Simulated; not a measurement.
# TiBr₃: reading a single point

```
CELL_PARAMETERS angstrom
6.48337 0.00000 0.00000
3.23696 5.63379 0.00000
3.22311 1.87592 6.27889
ATOMIC_POSITIONS crystal
Br 0.08110 0.92360 0.75830
Br 0.91890 0.07640 0.24170
Br 0.26160 0.41970 0.24320
Br 0.73840 0.58030 0.75680
Ti 0.33700 0.82550 0.99860
Ti 0.66300 0.17450 0.00140
Br 0.57580 0.76320 0.24170
Br 0.42420 0.23680 0.75830
```

Level: PBEsol, no spin polarisation; 420 eV; 4×4×3 (shifted by 0, 0.5, 0.5 steps) mesh; fermi-dirac occupations (width 0.1 eV); the program, fixed geometry.

How is the charge shared?

Bader charges in e: Ti +1.64, Br -0.55. In the mean Ti gives up most and Br takes most.

Is there a gap?

It is a metal, with about 9.3 states/eV a cell as the mean within 0.25 eV of the Fermi level, mostly Ti d (87 %).

What does the stress say?

The pressure is -3.6 GPa (compression positive), so with the atoms held at these fractions the cell would first shrink. The principal stresses -4.1, -3.9, -2.9 GPa differ, so its shape would change too.

Which atom feels the largest force, and which way?

The largest is on Br7 (and as large on other atoms): 0.66 eV/Å, components (-0.20, 0.32, -0.54). It makes 45° with the line to a nearest neighbour, Ti5 at 2.62 Å, pointing towards it.

Origin: a database entry at a rescaled volume. Caveats: many states at the Fermi level without spin polarisation, so a magnetic state may lie lower; the k mesh is coarse if the cell is a metal.

The run behind this (8 atoms in its input) took 1.8 min of wall time on one thread (processor not recorded). The command was `dft run input.yaml --threads 1 --pin off --max-ram 2560MiB --backend cpu --events-out ev --progress --plain --runs-dir out`. The program was a development build.
